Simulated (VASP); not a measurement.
# HgTe (I-4m2) in VASP: further runs

Aim: see how the results for HgTe move with the level of theory and the settings. Levels: PBE, PBEsol. Tasks: single point, equation of state.

All numbers are computed with VASP 6.6.1; they aren't measurements. Logs are shortened: lines on timing, memory, paths and dates and some standing lists are left out, and cuts for length are marked.

## 1. The structure

The structure is tetragonal, space group I-4m2 (No. 119). The conventional cell has a = 6.091 Å, b = 6.091 Å, c = 3.119 Å, α = 90.00°, β = 90.00°, γ = 90.00°. Hg (site symmetry -4m2) has 2 Hg at 3.12 Å and 4 Te at 3.14 Å as nearest neighbours. Te (site symmetry -4m2) has 2 Te at 3.12 Å and 4 Hg at 3.14 Å as nearest neighbours.

Measurements of this composition are mostly on another form, of space group No. 216.

## 2. Single point, PBE

INCAR

```
  ALGO = Normal
  EDIFF = 1E-7
  ENCUT = 520
  GGA = PE
  ISIF = 2
  ISMEAR = -1
  LASPH = True
  LCHARG = False
  LREAL = False
  LWAVE = False
  NBANDS = 16
  NELM = 80
  PREC = Accurate
  SIGMA = 0.05
```

KPOINTS

```
k-points
0
Gamma
  10 10 10
```

POSCAR

```
HgTe
1.0
   -3.0456030000      3.0456030000      1.5594100000
    3.0456030000     -3.0456030000      1.5594100000
    3.0456030000      3.0456030000     -1.5594100000
Hg Te
1 1
Direct
    0.7500000000      0.2500000000      0.5000000000
    0.0000000000      0.0000000000      0.0000000000
```

Potentials or basis: VASP PAW PBE potentials, release 64 (Hg, Te).

On the command line:

```
$ cat potpaw_PBE.64/Hg/POTCAR potpaw_PBE.64/Te/POTCAR > POTCAR
$ mpirun -np 1 vasp_std > vasp.out
```

OUTCAR:

```text
EDIFF = 1E-7
   ENCUT = 520
   GGA = PE
   ISIF = 2
   ISMEAR = -1
   LASPH = True
   LREAL = False
   NELM = 80
   PREC = Accurate

 ion  position               nearest neighbor table
   1  0.750  0.250  0.500-   2 3.14   2 3.14   2 3.14   2 3.14
   2  0.000  0.000  0.000-   1 3.14   1 3.14   1 3.14   1 3.14

  LATTYP: Found a body centered tetragonal cell.
 ALAT       =     6.0912060000
 C/A-ratio  =     0.5120201156

  Lattice vectors:

 A1 = (  -3.0456030000,   3.0456030000,   1.5594100000)
 A2 = (   3.0456030000,  -3.0456030000,   1.5594100000)
 A3 = (   3.0456030000,   3.0456030000,  -1.5594100000)

Analysis of symmetry for initial positions (statically):
=====================================================================
 Subroutine PRICEL returns:
 Original cell was already a primitive cell.

 Routine SETGRP: Setting up the symmetry group for a
 body centered tetragonal supercell.

 Subroutine GETGRP returns: Found  8 space group operations
 (whereof  8 operations were pure point group operations)
 out of a pool of 16 trial point group operations.

The static configuration has the point symmetry D_2d.

Analysis of symmetry for dynamics (positions and initial velocities):
=====================================================================
 Subroutine PRICEL returns:
 Original cell was already a primitive cell.

 Routine SETGRP: Setting up the symmetry group for a
 body centered tetragonal supercell.

 Subroutine GETGRP returns: Found  8 space group operations
 (whereof  8 operations were pure point group operations)
 out of a pool of 16 trial point group operations.

The dynamic configuration has the point symmetry D_2d.

 Subroutine INISYM returns: Found  8 space group operations
 (whereof  8 operations are pure point group operations),
 and found     1 'primitive' translations

----------------------------------------------------------------------------------------

                                     Primitive cell

  volume of cell :      57.8585

  direct lattice vectors                    reciprocal lattice vectors
    -3.045603000  3.045603000  1.559410000     0.000000000  0.164171102  0.320634086
     3.045603000 -3.045603000  1.559410000     0.164171102  0.000000000  0.320634086
     3.045603000  3.045603000 -1.559410000     0.164171102  0.164171102  0.000000000

  length of vectors
     4.580737366  4.580737366  4.580737366     0.360219888  0.360219888  0.232172999

  position of ions in fractional coordinates (direct lattice)
     0.750000000  0.250000000  0.500000000
     0.000000000  0.000000000  0.000000000

  ion indices of the primitive-cell ions
   primitive index   ion index
                 1           1
                 2           2

----------------------------------------------------------------------------------------

 KPOINTS: k-points

Automatic generation of k-mesh.
 Grid dimensions read from file:
 generate k-points for:   10   10   10

 Generating k-lattice:

  Cartesian coordinates                     Fractional coordinates (reciprocal lattice)
     0.000000000  0.016417110  0.032063409     0.100000000 -0.000000000  0.000000000
     0.016417110  0.000000000  0.032063409    -0.000000000  0.100000000  0.000000000
     0.016417110  0.016417110  0.000000000     0.000000000  0.000000000  0.100000000

  Length of vectors
     0.036021989  0.036021989  0.023217300

  Shift w.r.t. Gamma in fractional coordinates (k-lattice)
     0.000000000  0.000000000  0.000000000

 Subroutine IBZKPT returns following result:
 ===========================================

 Found    102 irreducible k-points:

 Following reciprocal coordinates:
            Coordinates               Weight
  0.000000  0.000000  0.000000      1.000000
  0.100000  0.000000  0.000000      8.000000
  0.200000  0.000000  0.000000      8.000000
  0.300000  0.000000  0.000000      8.000000
  0.400000  0.000000  0.000000      8.000000
  0.500000  0.000000  0.000000      4.000000
[... 16 lines left out ...]
  0.300000  0.300000  0.000000      8.000000
  0.400000  0.300000  0.000000     16.000000
 [... further k-points ...]
   k-points           NKPTS =    102   k-points in BZ     NKDIM =    102   number of bands    NBANDS=     16
   number of dos      NEDOS =    301   number of ions     NIONS =      2
   total plane-waves  NPLWV =  46656
   dimension x,y,z NGX =    36 NGY =   36 NGZ =   36
   dimension x,y,z NGXF=    72 NGYF=   72 NGZF=   72
   ions per type =               1   1
   NGX,Y,Z   is equivalent  to a cutoff of  13.07, 13.07, 13.07 a.u.
   NGXF,Y,Z  is equivalent  to a cutoff of  26.13, 26.13, 26.13 a.u.
 SYSTEM =  unknown system
   PREC   = accura    normal or accurate (medium, high low for compatibility)
   ISTART =      0    job   : 0-new  1-cont  2-samecut
   ICHARG =      2    charge: 1-file 2-atom 10-const
   ISPIN  =      1    spin polarized calculation?
   LNONCOLLINEAR =      F non collinear calculations
   LSORBIT =      F    spin-orbit coupling
   LASPH  =      T    aspherical Exc in radial PAW
   ENCUT  =  520.0 eV  38.22 Ry    6.18 a.u.   8.52  8.52  8.52*2*pi/ulx,y,z
   NELM   =     80;   NELMIN=  2; NELMDL= -5     # of ELM steps
   EDIFF  = 0.1E-06   stopping-criterion for ELM
   LREAL  =      F    real-space projection
   EDIFFG = 0.1E-05   stopping-criterion for IOM
   NSW    =      0    number of steps for IOM
   IBRION =     -1    ionic relax: 0-MD 1-quasi-New 2-CG
   NFREE  =      0    steps in history (QN), initial steepest desc. (CG)
   ISIF   =      2    stress and relaxation
   ISYM   =      2    0-nonsym 1-usesym 2-fastsym
   POTIM  = 0.5000    time-step for ionic-motion
   TEBEG  =    0.0;   TEEND  =   0.0 temperature during run
   PSTRESS=    0.0 pullay stress
   NELECT =      18.0000    total number of electrons
   NUPDOWN=      -1.0000    fix difference up-down
   EMIN   =  10.00;   EMAX   =-10.00  energy-range for DOS
   EFERMI =   0.00;   METHOD = LEGACY
   ISMEAR =    -1;   SIGMA  =   0.05  broadening in eV -4-tet -1-fermi 0-gaus
   EFERMI_NEDOS =   21; number of points for ismear=-14 and -15
   IALGO  =     38    algorithm
   IMIX   =      4    mixing-type and parameters
     AMIX     =   0.40;   BMIX     =  1.00
     AMIX_MAG =   1.60;   BMIX_MAG =  1.00
  volume/ion in A,a.u.               =      28.93       195.22
  Fermi-wavevector in a.u.,A,eV,Ry     =   1.109286  2.096246 16.742166  1.230515
  Thomas-Fermi vector in A             =   2.245823
   LORBIT       =      0    0 simple, 1 ext, 2 COOP (PROOUT), +10 PAW based schemes
   GGA     = PE    functional components
   LHFCALC =     F    Hartree Fock is set to
   AEXX    =    0.0000 exact exchange contribution
   IVDW    =     0    specifies the selected vdW correction
   LEPSILON=     F    determine dielectric tensor
   LRPA    =     F    only Hartree local field effects (RPA)
 non-spin polarized calculation
  energy-cutoff  :      520.00
  volume of cell :       57.86
 maximum number of plane-waves:      1572
 NGX is ok and might be reduce to    36
   NGX = 17   NGY = 17   NGZ = 17

 number of electron      18.0000002 magnetization

 Free energy of the ion-electron system (eV)
  ---------------------------------------------------
  ext. energy  EPLUGINS =         0.00000000
  ---------------------------------------------------
  free energy    TOTEN  =        -3.24684718 eV

  energy without entropy =       -3.23681703  energy(sigma->0) =       -3.24183210

 E-fermi :   4.4037     XC(G=0):  -9.8273

 val. band max:        4.3876581523   @ k =   0.2000   0.1000  -0.0000
 cond. band min:       4.4347364545   @ k =  -0.4000   0.5000   0.1000
 fundamental gap:      0.0470783022
 Fermi energy:         4.4037293933

 k-point     1 :       0.0000    0.0000    0.0000
  band No.  band energies     occupation
      1      -7.9999      2.00000
      2      -3.0170      2.00000
      3      -2.3097      2.00000
      4      -2.2333      2.00000
      5      -1.8134      2.00000
      6      -1.8134      2.00000
[... 8 lines left out ...]
     15      14.5034      0.00000
     16      15.5809      0.00000

 k-point     2 :       0.1000    0.0000    0.0000
  band No.  band energies     occupation
      1      -7.8413      2.00000
      2      -2.8688      2.00000
      3      -2.2893      2.00000
      4      -2.2451      2.00000
      5      -1.8951      2.00000
      6      -1.8928      2.00000
[... 8 lines left out ...]
     15      14.7545      0.00000
     16      14.9088      0.00000

 k-point     3 :       0.2000    0.0000    0.0000
  band No.  band energies     occupation
      1      -7.3821      2.00000
      2      -2.4775      2.00000
      3      -2.2739      2.00000
      4      -2.2485      2.00000
      5      -2.0809      2.00000
      6      -2.0704      2.00000
[... 8 lines left out ...]
     15      13.6823      0.00000
     16      13.8417      0.00000

 k-point     4 :       0.3000    0.0000    0.0000
  band No.  band energies     occupation
      1      -6.6866      2.00000
      2      -2.3671      2.00000
      3      -2.3417      2.00000
      4      -2.2214      2.00000
      5      -2.1161      2.00000
      6      -1.9995      2.00000
[... 8 lines left out ...]
     15      12.6534      0.00000
     16      14.5839      0.00000

 k-point     5 :       0.4000    0.0000    0.0000
  band No.  band energies     occupation
      1      -5.9319      2.00000
      2      -2.5335      2.00000
      3      -2.4271      2.00000
      4      -2.2400      2.00000
      5      -2.0572      2.00000
      6      -1.7534      2.00000
[... 8 lines left out ...]
     15      12.7286      0.00000
     16      15.7888      0.00000

 k-point     6 :       0.5000    0.0000    0.0000
  band No.  band energies     occupation
      1      -5.5533      2.00000
      2      -2.5964      2.00000
      3      -2.4638      2.00000
      4      -2.1929      2.00000
      5      -2.0318      2.00000
      6      -1.7895      2.00000
[... 8 lines left out ...]
     15      14.2855      0.00000
     16      14.6478      0.00000

 k-point     7 :       0.1000    0.1000    0.0000
  band No.  band energies     occupation
      1      -7.4194      2.00000
      2      -2.4738      2.00000
      3      -2.2532      2.00000
      4      -2.2412      2.00000
      5      -2.0930      2.00000
      6      -2.0781      2.00000
[... 8 lines left out ...]
     15      13.3587      0.00000
     16      13.4276      0.00000

 k-point     8 :       0.2000    0.1000   -0.0000
  band No.  band energies     occupation
      1      -6.7465      2.00000
      2      -2.3663      2.00000
      3      -2.3342      2.00000
      4      -2.2194      2.00000
      5      -2.1355      2.00000
      6      -1.9836      2.00000
[... 8 lines left out ...]
     15      12.6016      0.00000
     16      13.6067      0.00000

 k-point     9 :       0.3000    0.1000    0.0000
  band No.  band energies     occupation
      1      -5.9849      2.00000
      2      -2.5372      2.00000
      3      -2.4612      2.00000
      4      -2.2377      2.00000
      5      -2.0721      2.00000
      6      -1.6865      2.00000
[... 8 lines left out ...]
     15      12.5370      0.00000
     16      14.7866      0.00000
[... 172 lines left out ...]
 k-point    19 :       0.5000    0.2000    0.0000
  band No.  band energies     occupation
      1      -6.4744      2.00000
      2      -2.4004      2.00000
      3      -2.3437      2.00000
      4      -2.1977      2.00000
      5      -2.0700      2.00000
      6      -2.0510      2.00000
[... 8 lines left out ...]
     15      14.1614      0.00000
     16      14.4713      0.00000

 k-point    20 :      -0.4000    0.2000    0.0000
  band No.  band energies     occupation
      1      -7.1426      2.00000
      2      -2.5034      2.00000
      3      -2.3841      2.00000
      4      -2.2692      2.00000
      5      -2.0669      2.00000
      6      -2.0036      2.00000
[... 8 lines left out ...]
     15      13.8732      0.00000
     16      15.6157      0.00000

 k-point    21 :      -0.3000    0.2000   -0.0000
  band No.  band energies     occupation
      1      -7.6251      2.00000
      2      -2.8792      2.00000
      3      -2.3960      2.00000
      4      -2.3016      2.00000
      5      -1.8905      2.00000
      6      -1.8584      2.00000
[... 8 lines left out ...]
     15      14.7983      0.00000
     16      15.5782      0.00000

 k-point    22 :      -0.2000    0.2000    0.0000
  band No.  band energies     occupation
      1      -7.8430      2.00000
      2      -3.0258      2.00000
      3      -2.3521      2.00000
      4      -2.3112      2.00000
      5      -1.8155      2.00000
      6      -1.7928      2.00000
[... 8 lines left out ...]
     15      15.7893      0.00000
     16      16.6352      0.00000

 k-point    23 :       0.3000    0.3000    0.0000
  band No.  band energies     occupation
      1      -5.7829      2.00000
      2      -2.5765      2.00000
      3      -2.4357      2.00000
      4      -2.0813      2.00000
      5      -2.0496      2.00000
      6      -1.8551      2.00000
[... 8 lines left out ...]
     15      13.7448      0.00000
     16      14.6840      0.00000

 k-point    24 :       0.4000    0.3000    0.0000
  band No.  band energies     occupation
      1      -6.4021      2.00000
      2      -2.4191      2.00000
      3      -2.3541      2.00000
      4      -2.1515      2.00000
      5      -2.0747      2.00000
      6      -2.0634      2.00000
[... 8 lines left out ...]
     15      14.3204      0.00000
     16      15.4828      0.00000

 [... further k-points ...]

------------------------ aborting loop because EDIFF is reached ----------------------------------------

  FORCE on cell =-STRESS in cart. coord.  units (eV):
  Direction    XX          YY          ZZ          XY          YZ          ZX
  --------------------------------------------------------------------------------------
  -------------------------------------------------------------------------------------
  Total       -0.5277227     -0.5277227      1.0960421      0.0000000     -0.0000000      0.0000000
  in kB      -14.6133385    -14.6133385     30.3508549      0.0000000     -0.0000000      0.0000000
  external PRESSURE =       0.3747260 kB  Pullay stress =       0.0000000 kB

 VOLUME and BASIS-vectors are now :
 -----------------------------------------------------------------------------
  energy-cutoff  :      520.00
  volume of cell :       57.86
      direct lattice vectors                 reciprocal lattice vectors
    -3.045603000  3.045603000  1.559410000     0.000000000  0.164171102  0.320634086
     3.045603000 -3.045603000  1.559410000     0.164171102  0.000000000  0.320634086
     3.045603000  3.045603000 -1.559410000     0.164171102  0.164171102  0.000000000

 POSITION                                       TOTAL-FORCE (eV/Angst)
 -----------------------------------------------------------------------------------
      0.00000      3.04560      0.77970         0.000000      0.000000      0.000000
      0.00000      0.00000      0.00000        -0.000000     -0.000000     -0.000000
 -----------------------------------------------------------------------------------
    total drift:                               -0.000000      0.000000      0.000000

  FREE ENERGIE OF THE ION-ELECTRON SYSTEM (eV)
  ---------------------------------------------------
  free  energy   TOTEN  =        -3.2468471786 eV

  energy  without entropy=       -3.2368170271  energy(sigma->0) =       -3.24183210
```

Run time: 39 s. Hardware: 1 thread of Intel Xeon Platinum 8559C (Emerald Rapids), shared host; peak memory 0.26 GiB.

What came out:

* Free energy: -3.2468 eV
* Pressure: 0.0 GPa
* Band gap on the k mesh: none (metal or under the smearing width)

Stress tensor (GPa, compression positive):
```
-1.46  0.00  0.00
 0.00 -1.46  0.00
 0.00  0.00  3.04
```

(Part 1 of 4 ends here.)
